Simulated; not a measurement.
Geometry optimisation: input, command and trajectory.

```yaml
crystal:
  lattice:
    - [5.8216462008, 3.3611290012, -6.3938254072]
    - [0.0, -6.7222580023, -6.3938254072]
    - [-5.8216462008, 3.3611290012, -6.3938254072]
  atoms:
    - { symbol: P, position: [0.0579890027, 0.3879969109, 0.0543665779] }
    - { symbol: Ga, position: [0.0570117379, 0.052271201, 0.3878482552] }
    - { symbol: Ga, position: [0.3902171969, 0.3898066777, 0.7168826993] }
    - { symbol: Ga, position: [0.7172168628, 0.3910375204, 0.3884589521] }
    - { symbol: Ga, position: [0.3902135482, 0.0504323592, 0.0562583927] }
    - { symbol: Ga, position: [0.0570308598, 0.7213645337, 0.7187314249] }
    - { symbol: Ga, position: [0.3874948075, 0.7217605396, 0.3882077688] }
    - { symbol: Ga, position: [0.7226478463, 0.0555213373, 0.721993638] }
    - { symbol: Ga, position: [0.7172255442, 0.7219791363, 0.0575036475] }
    - { symbol: Ga, position: [0.7787664839, 0.1118488234, 0.1161822325] }
    - { symbol: Ga, position: [0.775936207, 0.7782632619, 0.4447025496] }
    - { symbol: Ga, position: [0.1162814401, 0.1126392306, 0.7791054559] }
    - { symbol: Ga, position: [0.4446603052, 0.1093659872, 0.4443958393] }
    - { symbol: Ga, position: [0.1112425641, 0.7747496468, 0.1112714161] }
    - { symbol: Ga, position: [0.7787492127, 0.4497418302, 0.778292402] }
    - { symbol: Ga, position: [0.1112127499, 0.4447850862, 0.4412429567] }
    - { symbol: Ga, position: [0.4446587237, 0.7779506832, 0.7758171013] }
    - { symbol: Ga, position: [0.4431655303, 0.4433360113, 0.1097928915] }
    - { symbol: P, position: [0.9379623776, 0.2710588503, 0.9351248332] }
    - { symbol: P, position: [0.9312641736, 0.9280147832, 0.2641825441] }
    - { symbol: P, position: [0.2643673064, 0.2644950247, 0.5943422118] }
    - { symbol: P, position: [0.5950856514, 0.2642222165, 0.2642388029] }
    - { symbol: P, position: [0.2643637731, 0.9278761966, 0.9309610088] }
    - { symbol: P, position: [0.9312568169, 0.597739122, 0.5944701462] }
    - { symbol: P, position: [0.2642721815, 0.595950533, 0.2624398202] }
    - { symbol: P, position: [0.5978235683, 0.9314068382, 0.5978601196] }
    - { symbol: P, position: [0.5950789996, 0.5977877939, 0.9306795077] }
    - { symbol: P, position: [0.9832633698, 0.3218165194, 0.3134322758] }
    - { symbol: P, position: [0.986880769, 0.9889588493, 0.6554432484] }
    - { symbol: P, position: [0.3189717165, 0.3165177774, 0.9822481783] }
    - { symbol: P, position: [0.6565786241, 0.3197365728, 0.6547507105] }
    - { symbol: P, position: [0.3201305493, 0.9856626205, 0.3194961487] }
    - { symbol: P, position: [0.9824441036, 0.6442098359, 0.9870463812] }
    - { symbol: P, position: [0.3201429716, 0.6530417037, 0.6521091073] }
    - { symbol: P, position: [0.6565844251, 0.9882816184, 0.986201309] }
    - { symbol: P, position: [0.6511201061, 0.6541013305, 0.3205634782] }
  host:
    lattice:
      - [3.8810974672, 0.0, 0.0]
      - [-1.9405487336, 3.3611290012, 0.0]
      - [0.0, 0.0, 6.3938254072]
    atoms:
      - { symbol: Ga, position: [0.6666666667, 0.3333333333, 0.4999503395] }
      - { symbol: Ga, position: [0.3333333333, 0.6666666667, -4.96605e-05] }
      - { symbol: P, position: [0.6666666667, 0.3333333333, 0.8740496605] }
      - { symbol: P, position: [0.3333333333, 0.6666666667, 0.3740496605] }
total_charge: 2
basis:
  ecutwfc: 420
  xc_grid: 2
kpoints:
  mp_grid: { grid: [2, 2, 2], shift: [0.5, 0.5, 0.5] }
hamiltonian:
  xc: pbe
scf:
  occupations: { method: gaussian, width: 0.01 }
output:
  forces: true
  stress: false
  eigenvalues: true
  charged_corrections:
    defect_position: [0.05557211, 0.38890544, 0.05557211]
    epsilon: [[12.175, 0.0, 0.0], [0.0, 12.175, 0.0], [0.0, 0.0, 12.9624]]
  write_density: true
  write_potential: true
  elf: true
  volumetric_format: npy
relax:
  adjacent_minimum: "off"
  f_tol: 0.025
  max_steps: 45
```

```bash
dft run input.yaml --threads 4 --pin off --max-ram 10240MiB --backend cpu --events-out ev --progress --plain --runs-dir out
```

The calculation used an electronic-structure code, DFT PBE, scalar-relativistic, plane waves, PAW.

The cell holds a point defect: P on a Ga site (b), charge +2.

Of 4 frames 3 are shown, positions in Å and forces in eV/Å; the SCF threshold varies from step to step.

```xyz
36
Lattice="5.8216 3.3611 -6.3938 0.0000 -6.7223 -6.3938 -5.8216 3.3611 -6.3938" Properties=species:S:1:pos:R:3:forces:R:3 pbc="T T T" step=1 free_energy_over_end_meV_per_atom=4.21
P     0.0211   -2.2306   -3.1992   -0.1019   -0.0412   -0.0698
Ga   -1.9260    1.1439   -3.1786    0.1498    0.1598    0.1088
Ga   -1.9017    1.1007   -9.5710    0.1527   -0.3806    0.2202
Ga    1.9139    1.0877   -9.5697   -0.1117   -0.3616    0.1935
Ga    1.9442    1.1616   -3.1771   -0.2497    0.2897    0.2065
Ga   -3.8522   -2.2418   -9.5724    0.2414    0.0439    0.1395
Ga   -0.0042   -2.2446   -9.5745   -0.0026   -0.0025    0.0176
Ga    0.0038    4.4824   -9.5918    0.0321    0.0193    0.1331
Ga    3.8407   -2.2494   -9.5697   -0.3868    0.0810    0.2163
Ga    3.8573    2.2562   -6.4373   -0.0975    0.0913   -0.0677
Ga    1.9283   -1.1290  -12.7806   -0.0546   -0.0237   -0.0118
Ga   -3.8587    2.2523   -6.4451    0.2339    0.1303    0.0460
Ga    0.0015    2.2530   -6.3837   -0.0130    0.0740    0.0038
Ga   -0.0002   -4.4602   -6.3763    0.0032    0.0868   -0.1466
Ga    0.0027    2.2101  -12.8310    0.0346   -0.2372   -0.0497
Ga   -1.9213   -1.1331   -6.3762    0.0749   -0.0443   -0.2926
Ga   -1.9279   -1.1274  -12.7776    0.0591   -0.0410    0.0076
Ga    1.9408   -1.1217   -6.3701   -0.1084   -0.0709   -0.3091
P     0.0165    4.4736  -13.7093   -0.1482    0.0885   -0.0739
P     3.8835   -2.2203  -13.5770    0.0075   -0.0396    0.0346
P    -1.9210    1.1082   -7.1816   -0.0114    0.0112    0.0344
P     1.9261    1.1121   -7.1838    0.0324    0.0102    0.0443
P    -3.8807   -2.2198  -13.5754   -0.0075   -0.0263    0.0404
P     1.9607    1.1100  -13.5771   -0.0152   -0.0004    0.0398
P     0.0107   -2.2358   -7.1781    0.0011    0.0026    0.0664
P    -0.0002   -2.2423  -13.6002    0.0001   -0.0015   -0.0123
P    -1.9537    1.1098  -13.5776    0.0128    0.0108    0.0544
P     3.8995    2.1950  -10.3485    0.7115   -0.0342    0.0757
P     1.9295   -1.1280  -16.8240   -0.1140   -0.0526   -0.0926
P    -3.8614    2.2459  -10.3435   -0.7700   -0.3918   -0.0227
P     0.0106    2.2582  -10.4288   -0.0134    0.1861   -0.1070
P     0.0037   -4.4760  -10.3918    0.0025   -0.0548   -0.0303
P    -0.0268    2.2892  -16.7115    0.3075    0.5726   -0.2401
P    -1.9326   -1.1220  -10.3918   -0.0423    0.0235   -0.0302
P    -1.9189   -1.1219  -16.8226    0.1585   -0.0930   -0.1066
P     1.9244   -1.1311  -10.3950    0.0326    0.0156   -0.0205
36
Lattice="5.8216 3.3611 -6.3938 0.0000 -6.7223 -6.3938 -5.8216 3.3611 -6.3938" Properties=species:S:1:pos:R:3:forces:R:3 pbc="T T T" step=2 free_energy_over_end_meV_per_atom=0.79
P    -0.0027   -2.2518   -3.1592    0.0831    0.1304   -0.3478
Ga   -1.9115    1.1640   -3.1683    0.0213    0.0448    0.0231
Ga   -1.9183    1.0807   -9.5629    0.0735   -0.0617    0.0395
Ga    1.9303    1.0751   -9.5619   -0.0789   -0.0468    0.0222
Ga    1.9194    1.1583   -3.1698   -0.0206    0.0766    0.0394
Ga   -3.8279   -2.2362   -9.5597    0.0606   -0.0121    0.0300
Ga   -0.0010   -2.2435   -9.5921    0.0009    0.0031    0.0009
Ga    0.0047    4.4832   -9.5805   -0.0169   -0.0160   -0.0367
Ga    3.8389   -2.2261   -9.5612   -0.0859   -0.0447    0.0335
Ga    3.8361    2.2726   -6.4285    0.0068   -0.0207    0.0379
Ga    1.9238   -1.1323  -12.7824    0.0143    0.0082    0.0030
Ga   -3.8400    2.2623   -6.4354    0.0600    0.0270    0.0434
Ga    0.0022    2.2613   -6.3888    0.0040   -0.0161   -0.0176
Ga    0.0047   -4.4498   -6.4093    0.0061    0.0404   -0.0175
Ga    0.0071    2.1863  -12.8266   -0.0078   -0.0133    0.0592
Ga   -1.9079   -1.1351   -6.3990    0.0308   -0.0136   -0.0611
Ga   -1.9201   -1.1319  -12.7818   -0.0114    0.0106   -0.0162
Ga    1.9222   -1.1329   -6.3999   -0.0409   -0.0254   -0.0569
P     0.0014    4.4796  -13.6725   -0.0447   -0.0167   -0.1135
P     3.8818   -2.2135  -13.5726    0.0158   -0.0269   -0.0008
P    -1.9159    1.1105   -7.1774   -0.0452   -0.0103   -0.0043
P     1.9228    1.1114   -7.1785    0.0293    0.0012    0.0113
P    -3.8747   -2.2191  -13.5724   -0.0293   -0.0235   -0.0068
P     1.9692    1.1041  -13.5696   -0.0324    0.0410   -0.0130
P     0.0061   -2.2378   -7.2044    0.0076    0.0004   -0.0489
P     0.0020   -2.2415  -13.5999    0.0044    0.0030    0.0041
P    -1.9561    1.1060  -13.5713    0.0243    0.0321   -0.0015
P     3.9483    2.2054  -10.3509    0.2537   -0.1596    0.1558
P     1.9266   -1.1265  -16.8188   -0.0144   -0.0209   -0.0256
P    -3.9363    2.2054  -10.3527   -0.3148   -0.1733    0.1634
P     0.0082    2.2570  -10.4212   -0.0135    0.0464   -0.0364
P     0.0041   -4.4714  -10.4046    0.0006    0.0183    0.0283
P     0.0056    2.3159  -16.7462   -0.0106    0.2507    0.1190
P    -1.9276   -1.1245  -10.4038    0.0136   -0.0062    0.0237
P    -1.9205   -1.1203  -16.8122    0.0267   -0.0437   -0.0480
P     1.9271   -1.1295  -10.4031    0.0304    0.0178    0.0139
36
Lattice="5.8216 3.3611 -6.3938 0.0000 -6.7223 -6.3938 -5.8216 3.3611 -6.3938" Properties=species:S:1:pos:R:3:forces:R:3 pbc="T T T" step=4 free_energy_over_end_meV_per_atom=0.00
P     0.0033   -2.2406   -3.1865    0.0026    0.0053   -0.0249
Ga   -1.9046    1.1655   -3.1620    0.0065   -0.0009    0.0069
Ga   -1.9153    1.0715   -9.5561    0.0006   -0.0068    0.0098
Ga    1.9225    1.0713   -9.5568   -0.0003   -0.0077    0.0109
Ga    1.9124    1.1649   -3.1616   -0.0055    0.0025    0.0081
Ga   -3.8231   -2.2342   -9.5561    0.0031    0.0050    0.0041
Ga    0.0038   -2.2394   -9.6034    0.0009   -0.0009   -0.0170
Ga    0.0039    4.4813   -9.5818    0.0001    0.0029    0.0009
Ga    3.8312   -2.2342   -9.5569   -0.0076    0.0028    0.0083
Ga    3.8433    2.2647   -6.4281    0.0147   -0.0077   -0.0101
Ga    1.9278   -1.1294  -12.7871    0.0115    0.0046   -0.0072
Ga   -3.8376    2.2636   -6.4280   -0.0088   -0.0036   -0.0079
Ga    0.0032    2.2592   -6.3923    0.0029   -0.0134   -0.0060
Ga    0.0038   -4.4414   -6.4041   -0.0013    0.0021    0.0180
Ga    0.0036    2.1935  -12.8230   -0.0003    0.0156   -0.0051
Ga   -1.9030   -1.1398   -6.4026    0.0032   -0.0014    0.0116
Ga   -1.9208   -1.1297  -12.7864   -0.0109    0.0075   -0.0098
Ga    1.9114   -1.1396   -6.4024   -0.0076   -0.0017    0.0115
P     0.0032    4.4816  -13.6954   -0.0029   -0.0009   -0.0040
P     3.8866   -2.2181  -13.5668   -0.0028   -0.0016   -0.0059
P    -1.9190    1.1078   -7.1727   -0.0001    0.0031   -0.0078
P     1.9258    1.1078   -7.1733   -0.0024    0.0045   -0.0062
P    -3.8795   -2.2188  -13.5661    0.0037   -0.0017   -0.0089
P     1.9645    1.1109  -13.5673   -0.0020    0.0007   -0.0036
P     0.0041   -2.2397   -7.2220    0.0015    0.0010    0.0105
P     0.0034   -2.2410  -13.6005    0.0002    0.0008    0.0024
P    -1.9570    1.1108  -13.5676    0.0029   -0.0029   -0.0052
P     3.9698    2.1924  -10.3418    0.0175   -0.0081    0.0075
P     1.9279   -1.1293  -16.8151   -0.0024   -0.0010   -0.0048
P    -3.9626    2.1925  -10.3413   -0.0182   -0.0111    0.0045
P     0.0036    2.2601  -10.4221    0.0004   -0.0013   -0.0046
P     0.0041   -4.4666  -10.4061   -0.0010    0.0033    0.0021
P     0.0037    2.3400  -16.7362    0.0031    0.0148    0.0057
P    -1.9247   -1.1264  -10.4070    0.0021   -0.0029    0.0085
P    -1.9200   -1.1297  -16.8155   -0.0008    0.0013   -0.0018
P     1.9324   -1.1267  -10.4076   -0.0025   -0.0020    0.0093
```

Time: 2.3 min on 4 threads of Arm Neoverse V1, on a shared host, peak memory 2.7 GiB.